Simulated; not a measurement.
The system is Ta2O5.

```
Ta O
1.0
     3.67700    0.00000    0.00000
     0.00000    3.89700    0.00000
     0.00000    0.00000    6.21700
Ta O
2 5
Cartesian
  0.0000 0.0000 0.0000
  1.8385 0.0000 3.1085
  0.0000 1.9485 0.0000
  1.8385 0.0000 0.0000
  1.8385 1.9485 3.1085
  0.0000 0.0000 4.2338
  0.0000 0.0000 1.9832
```

- Program: an electronic-structure code
- Task: relaxation of cell and atoms
- Functional: PBE
- Dispersion: D3(BJ)
- Potentials or basis: built-in PAW
- Cutoff: 420 eV (not typed: the program's choice for these potentials)
- k mesh: 7 × 7 × 5
- Occupations: fermi-dirac, width 0.05 eV
- Spin: no spin polarisation

At the start: volume 12.73 Å³/atom.

**Question.** How do energy, volume and symmetry change on relaxing?

**Answer.** It ends after 10 steps and the volume is 13.21 Å³/atom (+3.8 %); space group Pmmm (No. 47, to 0.05 Å).

The path:
| step | energy change (eV) | largest force (eV/Å) | volume (Å³) |
| --- | --- | --- | --- |
| 1 | 0.0000 | 0.8472 | 89.09 |
| 2 | -0.1471 | 0.5070 | 92.32 |
| 3 | -0.1572 | 0.0011 | 92.19 |
| 4 | -0.1582 | 0.0035 | 92.20 |
| 5 | -0.1581 | 0.0007 | 92.23 |
| 6 | -0.1778 | 0.0009 | 92.23 |
| 7 | -0.1775 | 0.0023 | 92.44 |
| 8 | -0.1783 | 0.0022 | 92.44 |
| 9 | -0.1783 | 0.0001 | 92.46 |
| 10 | -0.1783 | 0.0000 | 92.46 |

Final structure:
```cif
data_structure
_symmetry_space_group_name_H-M 'P 1'
_symmetry_Int_Tables_number 1
_cell_length_a 3.6843
_cell_length_b 3.8732
_cell_length_c 6.4790
_cell_angle_alpha 90.000
_cell_angle_beta 90.000
_cell_angle_gamma 90.000
_cell_volume 92.46
loop_
_atom_site_label
_atom_site_type_symbol
_atom_site_fract_x
_atom_site_fract_y
_atom_site_fract_z
_atom_site_occupancy
Ta1 Ta 0.00000 0.00000 0.00000 1
Ta2 Ta 0.50000 0.00000 0.50000 1
O1 O 0.00000 0.50000 0.00000 1
O2 O 0.50000 0.00000 0.00000 1
O3 O 0.50000 0.50000 0.50000 1
O4 O 0.00000 0.00000 0.67950 1
O5 O 0.00000 0.00000 0.32050 1
```

Caveat: the plane-wave basis is chosen anew once the cell has moved, so the energies of steps on either side of that aren't comparable; the pressure holds a Pulay correction of +0.6 GPa for the finite cutoff.

Run time: the PBE+D3(BJ) cell relaxation behind this (7 atoms in its input) took 35 s of wall time on 4 threads of Intel Xeon Platinum 8259CL (Skylake/Cascade Lake), with a peak memory of 0.55 GiB. Command: `dft run input.yaml --threads 4 --pin off --max-ram 11264MiB --backend cpu --events-out ev --progress --plain --runs-dir out`. The host was shared with other jobs. The program was a development build.
